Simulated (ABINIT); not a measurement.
Te2Pd (Merenskyite) in ABINIT: the effect of functional

The system is Te2Pd (Merenskyite).

```
CELL_PARAMETERS angstrom
4.03650 0.00000 0.00000
-2.01825 3.49571 0.00000
0.00000 0.00000 5.12620
ATOMIC_POSITIONS crystal
Te 0.66667 0.33333 0.75000
Te 0.33333 0.66667 0.25000
Pd 0.00000 0.00000 0.00000
```

Alike in all runs:

| Property | Result |
| --- | --- |
| Program | ABINIT 10.8.3 (patched build) |
| Task | single point |
| Potentials or basis | JTH PAW PBE v2.0 |
| Cutoff | 707 eV |
| k mesh | 8 × 8 × 5 |
| Occupations | fermi-dirac, width 0.05 eV |
| Spin | no spin polarisation |

Q: One run gave: pressure 3.9 GPa; largest force 0.92 eV/Å. Which functional did it use?
A. RPBE
B. WC
C. AM05
D. PW91
E. revPBE

A: B.

| functional | pressure (GPa) | largest force (eV/Å) |
| --- | --- | --- |
| PBE | 7.7 | 1.08 |
| LDA | 1.4 | 0.71 |
| PBEsol | 3.4 | 0.85 |
| RPBE | 9.7 | 1.16 |
| BLYP | 14.2 | 1.41 |
| AM05 | 3.2 | 0.75 |
| revPBE | 9.2 | 1.13 |
| PW91 | 7.8 | 1.10 |
| WC | 3.9 | 0.92 |

Caveats: the cell's inner coordinates are idealised or old, which leaves forces on the atoms; the PAW data sets were made with another functional, which shifts forces and pressure a little (some runs).

Run times: 9 timed runs behind this (inputs of 3 atoms) took 94 s to 2 min of wall time each (median 1.8 min), on one thread of Intel Xeon 6975P-C (Granite Rapids). For example: RPBE single point, 94 s; AM05 single point, 1.7 min; BLYP single point, 1.8 min; PW91 single point, 2 min. This isn't a like-for-like benchmark. The hosts were shared, so the times are rough.
